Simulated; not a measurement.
## Sensitivity of the gradients in Li₂Ti₃O₇ to the input

Cell: a Materials Project structure (computed, not necessarily an observed phase).

```cif
data_Li2Ti3O7
_symmetry_space_group_name_H-M 'P2_1/m'
_symmetry_Int_Tables_number 11
_cell_length_a 7.8463
_cell_length_b 3.7950
_cell_length_c 9.3304
_cell_angle_alpha 90.000
_cell_angle_beta 99.258
_cell_angle_gamma 90.000
loop_
_atom_site_label
_atom_site_type_symbol
_atom_site_symmetry_multiplicity
_atom_site_Wyckoff_symbol
_atom_site_fract_x
_atom_site_fract_y
_atom_site_fract_z
Li1 Li 2 e 0.3018 0.7500 0.4148
Li2 Li 2 e 0.5093 0.7500 0.8567
Ti5 Ti 2 e 0.1574 0.2500 0.9758
Ti6 Ti 2 e 0.0437 0.2500 0.2781
Ti7 Ti 2 e 0.2747 0.2500 0.6690
O11 O 2 e 0.0905 0.7500 0.9482
O12 O 2 e 0.9924 0.7500 0.2498
O13 O 2 e 0.1810 0.2500 0.4524
O14 O 2 e 0.2084 0.7500 0.6740
O15 O 2 e 0.3564 0.2500 0.8991
O16 O 2 e 0.2398 0.2500 0.1706
O17 O 2 e 0.4890 0.2500 0.6528
```

One atom of each set is listed.

Reference run. Level of theory: DFT, PBE, plane waves and PAW, scalar-relativistic, 420 eV cutoff, Γ-centred 3×6×3 k-points, Fermi–Dirac smearing 0.02 eV.

(1) The input is changed as follows: `hamiltonian.hubbard`: not typed → {sites: [{species: Ti, l: d, u_eff: 8.0}], double_counting: fll}; `basis.ecutwfc`: not typed → 36.7 Ry; `scf.occupations.width`: 0.02 → not typed; `scf.occupations.method`: fermi_dirac → tetrahedron_uncorrected. What happens to V_zz (10²¹ V/m²) and η?

Results:

(1) 

| site | V_zz reference | η reference | V_zz changed | η changed |
| --- | --- | --- | --- | --- |
| Li1 | 0.27 | 0.84 | 0.30 | 0.76 |
| Li2 | -0.13 | 0.83 | -0.15 | 0.97 |
| Ti5 | -3.11 | 0.47 | -3.48 | 0.37 |
| Ti6 | 2.72 | 0.37 | 2.63 | 0.43 |
| Ti7 | 5.17 | 0.35 | 5.69 | 0.43 |
| O11 | 2.39 | 0.29 | 2.39 | 0.42 |
| O12 | 1.47 | 0.41 | -2.61 | 0.86 |
| O13 | -1.77 | 0.35 | 3.64 | 0.56 |
| O14 | -1.57 | 0.57 | -4.23 | 0.03 |
| O15 | -2.73 | 0.77 | 2.30 | 0.81 |
| O16 | -1.89 | 0.72 | 3.35 | 0.70 |
| O17 | -2.47 | 0.34 | -1.61 | 0.19 |

The largest change of V_zz along a kept axis is on O14, from -1.57 to -4.23. In per cent, |V_zz| changes by -3 to +12 on Ti, 0 to +170 on O (all sites that start above 0.5, bar those whose gradient vanishes or changes sign or whose main axis turns by over 40°). Where |V_zz| stays above 0.1 and the axes keep their order, η moves most on O14, from 0.57 to 0.03. On O15, O17, O16, O13, O12 the largest principal value lies along another axis in the second run, so the two V_zz can't be compared directly. Its pressure is 3 GPa, against -2 GPa in the reference run. SCF iterations: 11 and 14. New warnings: band table not solved further.

On the reference run: The largest force is 0.6 eV/Å, so the atoms aren't at the calculated equilibrium and relaxing them would move these values. With these PAW files V_zz is typically within 2 to 3 % of all-electron values, but misses above 10 % occur on Li.

Run times: of two timed runs behind this (inputs of 24 atoms), the shorter took 76 s of wall time and the longer 1.9 min, on one thread of Arm Neoverse V1. Launch command: `dft run input.yaml --threads 1 --pin off --max-ram 2560MiB --backend cpu --events-out ev --progress --plain --runs-dir out`. The hosts were shared, and the program was a development build.
